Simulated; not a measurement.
A plane-wave DFT run (scalar-relativistic PAW potentials unless the input names others): input and command.

```yaml
crystal:
  lattice:
    - [1.4690919821, 0.8481806513, 5.0848483728]
    - [-1.4690919821, 0.8481806513, 5.0848483728]
    - [0.0, -1.6963613027, 5.0848483728]
  atoms:
    - { symbol: Mo, position: [0.2434117659, 0.2434117659, 0.2434117659] }
    - { symbol: Mo, position: [0.7565882341, 0.7565882341, 0.7565882341] }
    - { symbol: "N", position: [0.0, 0.0, 0.0] }
basis:
  ecutwfc: 500
kpoints:
  mp_grid: { grid: [18, 17, 19] }
hamiltonian:
  xc: r2scan
scf:
  occupations: { method: gaussian, width: 0.1 }
  max_iter: 75
output:
  forces: true
  eigenvalues: true
  stress: true
```

```bash
dft run input.yaml --threads 1 --pin off --max-ram 2560MiB --backend cpu --events-out ev --progress --plain --runs-dir out
```

Abridged log:
```
Warning: crystal.symmetry: narrowed to the stabiliser of the k-point mesh — unitary ops 12 → 2; excluded 10 operations that carry a point of the 18×17×19 mesh (shift [0, 0, 0]) off the mesh (the run samples exactly the mesh kpoints.mp_grid names, as under crystal.symmetry.detect: false, and its converged state has the mesh's symmetry, not the crystal's; ε∞, the Born charges and the force constants of a linear response (`dielectric:` by the response, `phonons.method: dfpt`) are averaged over those of the crystal's operations that the state keeps within a tolerance, where `mesh_tensors`, `unaver ...
Pseudopotentials: kind: paw
Pseudopotential: Mo, paw, valence charge 14, recommended cutoff 500 eV (meta_gga)
Pseudopotential: N, paw, valence charge 5, recommended cutoff 500 eV (meta_gga)
Functional definition: r2SCAN
Crystal: 3 atoms, lattice volume = 38.016 Å³
Basis set: ecut = 500 eV, 991 PW (Γ), FFT grids on a1−a3, a2−a3, a3, exchange–correlation on 96×96×160 points (64 copies of the dense FFT grid, shifted against one another)
Bands: 21, of which v1, the nominal top of the filled ones, is band 17 counted from 1 (16 counted from 0)
Symmetry: 2 space group operations
k-points: 2908 of 5814
Initial density: superposition of atomic densities (neutral atoms: chi_scale 0, normalization atom), corrected by the library's trained network
Initial wavefunctions: pseudopotential atomic-orbital guess
Functional: x = r2scan, c = r2scan; τ floored in thin density (d = 2e-4 eV/Å³)
SCF iter   1: F=—  HF=-10320.735513 eV  |F-HF|=—  |Δ(HF+E_count)|=         —  Δρ=1.30e-2  dr2=3.98e-2  dr2_τ=1.11e-1  ethr=1.77e-3  ⟨swp⟩=5.4  Hψ=264206  notcnv=0
SCF iter   2: F=—  HF=-10320.800495 eV  |F-HF|=—  |Δ(HF+E_count)|=   6.50e-2  Δρ=8.20e-3  dr2=1.58e-2  dr2_τ=8.61e-4  ethr=1.21e-4  ⟨swp⟩=2.0  Hψ=120138  notcnv=0  defer=528
SCF iter   3: F=—  HF=-10320.805288 eV  |F-HF|=—  |Δ(HF+E_count)|=   4.79e-3  Δρ=3.31e-3  dr2=5.98e-3  dr2_τ=1.10e-3  ethr=4.78e-5  ⟨swp⟩=2.6  Hψ=98242  notcnv=0  defer=528
SCF iter   4: F=—  HF=-10320.804757 eV  |F-HF|=—  |Δ(HF+E_count)|=   5.31e-4  Δρ=8.57e-4  dr2=6.02e-4  dr2_τ=1.58e-5  ethr=1.81e-5  ⟨swp⟩=2.0  Hψ=71037  notcnv=0  defer=528
SCF iter   5: F=—  HF=-10320.804723 eV  |F-HF|=—  |Δ(HF+E_count)|=   3.41e-5  Δρ=3.38e-4  dr2=4.63e-5  dr2_τ=2.74e-6  ethr=1.82e-6  ⟨swp⟩=2.0  Hψ=80547  notcnv=0  defer=528
SCF iter   6: F=—  HF=-10320.804721 eV  |F-HF|=—  |Δ(HF+E_count)|=   1.63e-6  Δρ=6.20e-5  dr2=1.70e-6  dr2_τ=8.39e-8  ethr=1.40e-7  ⟨swp⟩=2.0  Hψ=85335  notcnv=0  defer=550
SCF iter   7: F=-10320.804722 eV  HF=-10320.804722 eV  |F-HF|=2.13e-8  |Δ(HF+E_count)|=   5.51e-7  Δρ=1.49e-5  dr2=6.66e-8  dr2_τ=3.32e-9  ethr=3.03e-10  ⟨swp⟩=4.2  Hψ=266651  notcnv=0
SCF 1 converged in 7 iterations: F = -10320.804722 eV  dr2 = 6.66e-8
SCF converged after 7 iterations
Free energy (F): -10320.804722 eV
Harris-Foulkes:  -10320.804722 eV  (|F-HF|=2.13e-8)
Internal energy: -10320.796082 eV  (E = F + TS)
E sigma→0 (E₀):  -10320.800402 eV
Entropy (-TS):   -0.008640 eV (-2.880 meV/atom)
Fermi energy:    19.432653 eV
--- Forces (eV/Å), atoms counted from 1 ---
  atom   1  Mo    -0.00012454    -0.00114413    -0.00802216
  atom   2  Mo     0.00012454     0.00114413     0.00802216
  atom   3  N      0.00000000     0.00000000     0.00000000
--- Stress (GPa, compression-positive) ---
      -16.632395       0.042268      -0.000066
        0.042268     -16.632293      -0.007687
       -0.000066      -0.007687     -16.531313
  P = ⅓ Tr σ = -16.5987 GPa (-165.987 kbar)
```

One setting here is unusual or wrong in general: a mesh that breaks the symmetry (kpoints.mp_grid.grid: [18, 18, 18] → [18, 17, 19]). For this cell it did little harm to the result: the run converged in 7 SCF iterations with an energy at zero smearing 0.19 meV/atom below the reference's, pressure -16.60 GPa, largest force 0.008 eV/Å, no gap on the mesh. The program drops the symmetry operations that the mesh breaks, which leaves more k-points to solve, 2908 here. The stress tensor, though, breaks the crystal's symmetry by up to 0.04 GPa, which comes from the mesh. A reference run on usual settings, whose relaxation ended at this geometry, converged, and the end of its own relaxation has pressure -16.60 GPa, largest force 0.002 eV/Å, no gap on the mesh (its cell was held, or driven to that pressure on purpose).

The run took 3.4 min on 1 thread of Intel(R) Xeon(R) Platinum 8259CL CPU @ 2.50GHz (Skylake/Cascade Lake) (shared host), peak memory 2.3 GiB.